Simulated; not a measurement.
## Carriers in LuCuS₂ (P3m1)

```yaml
crystal:
  lattice:
    - [3.79908, 0.00000, 0.00000]
    - [-1.89954, 3.29010, 0.00000]
    - [0.00000, 0.00000, 5.98921]
  atoms:
    - { symbol: Lu, position: [0.33333, 0.66667, 0.00530] }
    - { symbol: Cu, position: [0.66667, 0.33333, 0.39247] }
    - { symbol: S, position: [0.66667, 0.33333, 0.77081] }
    - { symbol: S, position: [0.00000, 0.00000, 0.27442] }
```

Level of theory, where no other is named: PBEsol, all-electron LAPW, scalar-relativistic. k mesh 8×8×4, fixed occupations, basis error target 1 meV/atom. The cell was relaxed by PAW under this functional. This phase needn't be the one found at ambient conditions.

Extrema are searched on a 10×10×6 mesh and refined by Newton steps; masses come from band slopes 0.005 Å⁻¹ away, 1/m* = (1/ħ²) d²E/dk², negative for holes (the finite step makes the lightest masses up to about 3 % heavy). k is in units of the reciprocal vectors.

(1) Where are the band edges, and is the gap direct?

(2) What are the electron masses at the edge?

(3) Several bands lie at or near the hole edge, or its surface isn't an ellipsoid. What are the masses by direction?

(4) Along the Cartesian direction y+z the conduction slope is 0.05103 eV·Å one step out. What is it four steps out, and what does that say?

(5) What electronic dielectric constant and refractive index follow from the same bands (independent particles)?

(6) What gap does PAW give in the same cell?

(7) Cells strained by ±0.5 % (all lengths, zz alone, equal engineering shears γ in yz, zx, xy; ions relaxed) give deformation potentials. How do the edge levels move, in eV per unit strain against the centre of the top valence set?

Results:

(1) The valence maximum lies at Gamma (0.000, 0.000, 0.000) and the conduction minimum at L (0.000, -0.500, -0.500), so the Kohn-Sham gap of 1.188 eV is indirect; the least direct gap on the mesh is 1.800 eV. A further conduction extremum at Gamma (0.000, 0.000, 0.000) lies 0.612 eV from the edge (1 equivalent point).

(2) The principal masses are 0.313, 0.734, 2.71 mₑ. One valley has a density-of-states mass (m₁m₂m₃)^(1/3) = 0.854; 3 valleys give N^(2/3) times that, 1.78; the direction-averaged conductivity mass 3/Σ(1/mᵢ) is 0.609 mₑ.

(3) 

```json
{"direction": "x", "branch from the edge": "1", "its level at the point (eV from the edge)": "0.000", "m*/mₑ": "-0.556"}
{"direction": "x", "branch from the edge": "2", "its level at the point (eV from the edge)": "0.000", "m*/mₑ": "-0.196"}
{"direction": "x", "branch from the edge": "3", "its level at the point (eV from the edge)": "-0.188", "m*/mₑ": "-1.23"}
{"direction": "y", "branch from the edge": "1", "its level at the point (eV from the edge)": "0.000", "m*/mₑ": "-0.556"}
{"direction": "y", "branch from the edge": "2", "its level at the point (eV from the edge)": "0.000", "m*/mₑ": "-0.196"}
{"direction": "y", "branch from the edge": "3", "its level at the point (eV from the edge)": "-0.188", "m*/mₑ": "-1.23"}
{"direction": "z", "branch from the edge": "1", "its level at the point (eV from the edge)": "0.000", "m*/mₑ": "-0.907"}
{"direction": "z", "branch from the edge": "2", "its level at the point (eV from the edge)": "0.000", "m*/mₑ": "-0.907"}
{"direction": "z", "branch from the edge": "3", "its level at the point (eV from the edge)": "-0.188", "m*/mₑ": "-0.262"}
{"direction": "x+y", "branch from the edge": "1", "its level at the point (eV from the edge)": "0.000", "m*/mₑ": "-0.556"}
{"direction": "x+y", "branch from the edge": "2", "its level at the point (eV from the edge)": "0.000", "m*/mₑ": "-0.196"}
{"direction": "x+y", "branch from the edge": "3", "its level at the point (eV from the edge)": "-0.188", "m*/mₑ": "-1.23"}
{"direction": "x+z", "branch from the edge": "1", "its level at the point (eV from the edge)": "0.000", "m*/mₑ": "-0.85"}
{"direction": "x+z", "branch from the edge": "2", "its level at the point (eV from the edge)": "0.000", "m*/mₑ": "-0.296"}
{"direction": "x+z", "branch from the edge": "3", "its level at the point (eV from the edge)": "-0.188", "m*/mₑ": "-0.432"}
{"direction": "y+z", "branch from the edge": "1", "its level at the point (eV from the edge)": "0.000", "m*/mₑ": "-0.459"}
{"direction": "y+z", "branch from the edge": "2", "its level at the point (eV from the edge)": "0.000", "m*/mₑ": "-0.421"}
{"direction": "y+z", "branch from the edge": "3", "its level at the point (eV from the edge)": "-0.188", "m*/mₑ": "-0.432"}
{"direction": "x+y+z", "branch from the edge": "1", "its level at the point (eV from the edge)": "0.000", "m*/mₑ": "-0.991"}
{"direction": "x+y+z", "branch from the edge": "2", "its level at the point (eV from the edge)": "0.000", "m*/mₑ": "-0.231"}
{"direction": "x+y+z", "branch from the edge": "3", "its level at the point (eV from the edge)": "-0.188", "m*/mₑ": "-0.551"}
```

(4) 0.2017 eV·Å, 3.953 times the first; a parabola would give 4, so the band is nearly parabolic here.

(5) ε∞ = (9.99, 9.99, 9.78), so n ≈ √ε∞ = 3.15 (mean over directions) well under the gap and the normal reflectivity is ((n − 1)/(n + 1))² = 0.268. Local fields, left out here, lower ε∞ by several per cent.

(6) 1.187 eV, -1 meV from the LAPW value.

(7) 

```tsv
point	k	side	bands	level (eV)	d/dlnV	d/dε_zz	d/dγ	split/ε_zz	split/γ
Gamma	0.00 0.00 0.00	valence	2	0.000	0.00	0.00	0.00*	0.00	1.88
Gamma	0.00 0.00 0.00	conduction	1	1.800	-2.84	1.25	0.00*	–	–
L	0.50 -0.50 0.50	conduction	1	1.188	2.61	-1.08	-0.76	–	–
L	0.00 0.50 0.50	conduction	1	1.188	2.61	-1.08	-2.58	–	–
L	0.50 0.00 -0.50	conduction	1	1.188	2.61	-1.08	3.34	–	–
A	0.00 0.00 -0.50	valence	2	-0.510	1.35	1.98	0.00	0.00	5.84
A	0.00 0.00 -0.50	conduction	1	1.888	-0.75	2.00	0.00	–	–
M	-0.50 0.00 0.00	valence	1	-1.457	3.56	4.25	0.59	–	–
M	-0.50 0.00 0.00	conduction	1	1.383	1.33	0.61	1.47	–	–
M	-0.50 0.50 0.00	valence	1	-1.457	3.56	4.25	-0.82	–	–
M	-0.50 0.50 0.00	conduction	1	1.383	1.33	0.61	-1.85	–	–
M	0.00 -0.50 0.00	valence	1	-1.457	3.56	4.25	0.24	–	–
M	0.00 -0.50 0.00	conduction	1	1.383	1.33	0.61	0.38	–	–
```

Sets with another level within 0.15 eV are left out, since it mixes in under strain; the reference set stays in any case. Entries marked * vanish by symmetry to first order; what they show is the residue of the finite step. These cells use a basis error target of 0.5 meV/atom.

Caveats: no spin-orbit coupling on heavy atoms; semilocal gaps are low, and what follows the gap (onsets, screening, light masses) shifts with it; without spin-orbit coupling, bands that meet at the valence top are not the light and heavy holes of experiment; the k mesh misses the point K, so gaps read on it can be too wide; the frozen-core PAW files of the compared runs were fitted under PBE, their cores solved anew for this functional.

Run times: 10 timed runs behind this (inputs of 4 atoms) took 8.6 s to 10 min of wall time each (median 3.3 min), on 2 threads of Intel Xeon Platinum 8259CL (Skylake/Cascade Lake). Among them: PBEsol band structure, 2.2 min. Launch command: `dft run input.yaml --threads 2 --pin off --max-ram 6144MiB --backend cpu --events-out ev --progress --plain --runs-dir out`. The hosts were shared with other jobs. The program was a development build.
